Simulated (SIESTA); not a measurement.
LaN under changes of volume

One of the cells (18.666 Å³/atom); the others are scaled copies at fixed shape and fractional positions:

```
La N
1.0
     4.45848    0.00000    0.00000
     0.00000    4.45848    0.00000
     0.00000    0.00000    3.75611
La N
2 2
Direct
  0.00000 0.50000 0.73851
  0.50000 0.00000 0.26149
  0.00000 0.00000 0.00000
  0.50000 0.50000 0.00000
```

The cell comes from a database or a generator and needn't be the stable form of this composition.

* Program: SIESTA 5.4.2
* Functional: PBEsol
* Potentials or basis: PseudoDojo 0.4 standard (PBEsol files)
* Basis: DZP (energy shift 0.003 Ry; two zetas on semicore shells)
* Grid cutoff: 800 Ry
* Energy shift: 0.003 Ry
* k mesh: 6 × 6 × 7
* Occupations: fermi-dirac, width 0.05 eV
* Spin: no spin polarisation

```tsv
volume (Å³/atom)	energy over the lowest point (meV/atom)	pressure (GPa)	gap on the mesh (eV)	largest force (eV/Å)
17.546	?	?	?	?
17.919	35.40	9.2	1.04	1.132
18.293	17.48	6.3	1.06	0.857
18.666	5.85	3.7	1.08	0.572
19.039	0.22	1.2	1.10	0.329
19.413	0.00	-0.9	1.11	0.094
19.786	4.44	-2.9	1.13	0.130
```

Problem. What does the run at 17.546 Å³/atom give?

Solution. Energy over the lowest point 60.53 meV/atom; pressure 12.5 GPa; gap on the mesh 1.02 eV; largest force 1.435 eV/Å.

Worked out: A Birch-Murnaghan fit of order 3 (a polynomial in V^(-2/3)) to the other rows has its minimum at 19.25 Å³/atom with B0 = V·E''(V) = 112 GPa and B' = 3.9 at fixed shape and positions, which overstates the stiffness. It gives 60.49 meV/atom at 17.546 Å³/atom, against the run's 60.53, and -dE/dV = 12.4 GPa, against 12.5. A straight line through the other rows of the gap, of slope 0.894 eV per unit of ln V, extrapolates to 1.02 eV, against the run's 1.02.

Energies are extrapolated to zero smearing.

Caveats: spin-orbit coupling is left out, which moves the levels of the heavy elements; an odd mesh through Γ misses points on the zone boundary, where band edges often lie; the basis of atomic orbitals isn't converged, which shifts pressures, moduli and gaps; forces of over 1 eV/Å show positions far from the minimum, so gaps and moduli don't describe the material at rest (some runs).

Cost: 7 timed runs behind this (PBEsol single point; inputs of 4 atoms) took 1.8 to 2 min of wall time each (median 1.9 min), on one thread of Intel Xeon 6975P-C (Granite Rapids). Launch command of the longest: `siesta LaN.fdf > LaN.out 2>&1`. The hosts were shared with other jobs, which can slow a run.
